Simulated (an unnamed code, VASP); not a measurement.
## TiNi in VASP and in the unnamed code

File INCAR:

```
SYSTEM = TiNi
PREC = Accurate
ENCUT = 520
EDIFF = 1E-7
ISMEAR = 0
SIGMA = 0.1
LREAL = .False.
LASPH = .True.
NELM = 150
ALGO = Fast
ISIF = 2
LWAVE = .False.
LCHARG = .True.
ISPIN = 2
MAGMOM = 0 2
LORBIT = 11
LMAXMIX = 4
GGA = PE
LELF = .True.
LVHAR = .True.
NBANDS = 22
```

Contents of KPOINTS:

```
Automatic mesh
0
Gamma
  6 6 6
  0 0 0
```

Contents of POSCAR:

```
TiNi
1.0
    3.0150000000      0.0000000000      0.0000000000
    0.0000000000      3.0150000000      0.0000000000
    0.0000000000      0.0000000000      3.0150000000
Ti Ni
1 1
Direct
    0.5000000000      0.5000000000      0.5000000000
    0.0000000000      0.0000000000      0.0000000000
```

Input for the unnamed code:

```yaml
crystal:
  lattice:
    - [3.015, 0.0, 0.0]
    - [0.0, 3.015, 0.0]
    - [0.0, 0.0, 3.015]
  atoms:
    - { symbol: Ti, position: [0.5, 0.5, 0.5] }
    - { symbol: Ni, position: [0.0, 0.0, 0.0], spin: 2.0 }
basis:
  ecutwfc: 420
kpoints:
  mp_grid: { grid: [6, 6, 6] }
hamiltonian:
  xc: pbe
scf:
  occupations: { method: gaussian, width: 0.1 }
  lower_state_search: "off"
output:
  forces: true
  stress: true
  eigenvalues: true
  populations: true
magnetization:
  spin_polarized: true
```

Alike in both runs: task single point; functional PBE; k mesh 6 × 6 × 6; occupations gaussian, width 0.1 eV; collinear spin.

|  | VASP | unnamed code |
| --- | --- | --- |
| version | VASP 6.6.1 | unnamed code |
| potentials or method | VASP PAW PBE potentials, release 64 (Ti_sv, Ni) | scalar-relativistic, plane waves, PAW |
| plane-wave cutoff (eV) | 520 | 420 |
| valence electrons in the cell | 22 | 30 |

The unnamed code gave:

* gap on the k mesh at the Fermi level (eV): none
* pressure (GPa): -0.3
* net moment per atom (μB): 0.33
* size of the moment on the site where the two differ most (μB): 0.32

Problem. Which values does VASP return?

Solution. gap on the k mesh at the Fermi level (eV): none; pressure (GPa): -0.5; net moment per atom (μB): 0.33; size of the moment on the site where the two differ most (μB): 0.34.

Site moments also hang on the region over which each program counts them. A gap of «none» marks a metal or a gap that the smearing closes. The two sets of potentials don't hold the same shells in valence.

Run times:

|  | VASP | unnamed code |
| --- | --- | --- |
| wall time | not given | 1.9 s |
| run on | 1 core | 1 thread |
| processor | Intel Xeon Platinum 8488C (Sapphire Rapids) | Intel Xeon 6975P-C (Granite Rapids) |
| launch command | `mpirun -np 1 vasp_std > vasp.out` | `dft run input.yaml --threads 1 --pin off --max-ram 2560MiB --backend cpu --events-out ev --progress --plain --runs-dir out` |

Each time is that of a single run on a host shared with other jobs, which can slow it. A time includes anything else that the run computed. The unnamed code was a development build.
